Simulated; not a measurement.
## Strain response of CdAu

These are results of DFT r2SCAN, scalar-relativistic, plane waves, PAW, not measurements. Settings: 500 eV cutoff, 16×16×16 k-mesh, Gaussian smearing of 0.10 eV, no spin polarisation.

Starting point, cell and atoms relaxed:

```
Cd Au
1.0
     3.35257    0.00000    0.00000
     0.00000    3.35257    0.00000
     0.00000    0.00000    3.35257
Cd Au
1 1
Cartesian
  1.6763 1.6763 1.6763
  0.0000 0.0000 0.0000
```

Deformation: uniaxial strain along a, with the lengths of b and c and the atoms relaxed and the angles held, all within the symmetry that the strain leaves. Energies are extrapolated to zero smearing. Stress is positive in compression, on the Cartesian axes of the cell above. The crystal is soft along this strain: near the reference the energy changes by no more than the mesh and smearing resolve.

Spin–orbit coupling is left out, which can shift energies with elements as heavy as these.

| strain (%) | ΔE (meV/atom) | a (Å) | b (Å) | c (Å) | σxx (GPa) | σyy (GPa) | σzz (GPa) |
| --- | --- | --- | --- | --- | --- | --- | --- |
| -4.5 | -0.8 | 3.202 | 3.430 | 3.430 | 0.12 | 0.01 | 0.01 |
| -3.0 | -0.3 | 3.252 | 3.405 | 3.405 | -0.23 | 0.01 | 0.01 |
| -1.5 | 0.1 | 3.302 | 3.376 | 3.376 | 0.08 | 0.00 | 0.00 |
| +0.0 | 0.0 | 3.353 | 3.353 | 3.353 | -0.08 | -0.08 | -0.08 |
| +1.5 | -0.5 | 3.403 | 3.326 | 3.326 | 0.08 | -0.01 | -0.01 |
| +3.0 | 0.1 | 3.453 | 3.305 | 3.305 | -0.51 | -0.01 | -0.01 |
| +4.5 | 0.9 | 3.503 | 3.280 | 3.280 | -0.25 | 0.00 | 0.00 |

Cost: 7 runs of about 22 core-minutes in all, on Arm Neoverse V2 (shared hosts).